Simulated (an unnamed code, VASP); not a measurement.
**HfS2 in VASP and in the unnamed code**

```
Hf S
1.0
     3.63966    0.00000    0.00000
    -1.81983    3.15204    0.00000
     0.00000    0.00000    6.05556
Hf S
1 2
Direct
  0.99920 0.97422 0.00743
  0.33068 0.64862 0.23809
  0.65334 0.32435 0.75579
```

Change from the starting cell: atoms moved at random, drawn with an rms of 0.05 Å.

Alike in both runs: task single point; functional PBE; k mesh 8 × 8 × 5; occupations fermi-dirac, width 0.05 eV; no spin polarisation.

|  | VASP | unnamed code |
| --- | --- | --- |
| version | VASP 6.6.1 | unnamed code |
| potentials or method | VASP PAW PBE potentials, release 64 (Hf_pv, S) | unnamed-code PAW |
| plane-wave cutoff (eV) | 520 | 420 |
| valence electrons in the cell | 22 | 38 |

VASP gave:

| Property | Result |
| --- | --- |
| gap on the k mesh at the Fermi level (eV) | 1.15 |
| least direct gap on the mesh (eV) | 1.94 |
| pressure (GPa) | -0.2 |
| largest component of the traceless stress (GPa) | 0.87 |
| rms of the force components (eV/Å) | 0.403 |

Estimate the unnamed code's values.

gap on the k mesh at the Fermi level (eV): 1.13; least direct gap on the mesh (eV): 1.93; pressure (GPa): 0.4; largest component of the traceless stress (GPa): 0.88; rms of the force components (eV/Å): 0.397.

Atom by atom the forces differ by 0.031 eV/Å (rms over components). The two sets of potentials don't hold the same shells in valence.

Caveats: spin-orbit coupling is left out, which moves the levels of the heavy elements; an odd mesh through Γ misses points on the zone boundary, where band edges often lie (VASP); odd divisions of the mesh miss points on the zone boundary, where band edges often lie, so the gap on the mesh can be too wide (unnamed code).

How long it took:

- unnamed code: 24 s of wall time on 1 thread of an Intel Xeon at 2.3 GHz, started by `dft run input.yaml --threads 1 --pin off --max-ram 3584MiB --backend cpu --events-out ev --progress --plain --runs-dir out`.

Each run was timed once on a host shared with other jobs, which can slow it. A run may also have computed things that aren't shown. The unnamed code was a development build.
